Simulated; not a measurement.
# Straining MgCu2

Level of theory: DFT PBEsol, scalar-relativistic, plane waves, PAW. Run with 420 eV cutoff, 10×10×10 k-mesh, Gaussian smearing of 0.10 eV, no spin polarisation.

The relaxed crystal:

```xyz
6
Lattice="0.0000 3.4677 3.4677 3.4677 0.0000 3.4677 3.4677 3.4677 0.0000" Properties=species:S:1:pos:R:3 pbc="T T T"
Mg    0.0000    0.0000    0.0000
Mg    1.7338    1.7338    1.7338
Cu    4.3346    4.3346    4.3346
Cu    4.3346    2.6007    2.6007
Cu    2.6007    2.6007    4.3346
Cu    2.6007    4.3346    2.6007
```

Deformation: uniaxial strain along a, with the lengths of b and c and the atoms relaxed and the angles held, all within the symmetry that the strain leaves. Energies are extrapolated to zero smearing. Stress is positive in compression, on the Cartesian axes of the cell above.

Strains computed: -3.0, -2.0, -1.0, +1.0, +2.0 %.

**Question.** At which strain does the energy stand 2.2 meV/atom over the relaxed crystal with σxx = -0.27, σyy = -1.15, σzz = -1.15, σyz = -1.41, σxz = 0.01, σxy = 0.01 GPa?

**Answer.** +2.0 %.

Wall times with 6 atoms in the input, where recorded: PBEsol single point, 14 s on one thread of Arm Neoverse V1; PBEsol cell relaxation (5 runs), 5.3 to 5.6 min each on one thread of Arm Neoverse V2. The times give a sense of scale, and aren't a controlled comparison. The hosts were shared with other jobs. The program was a development build.
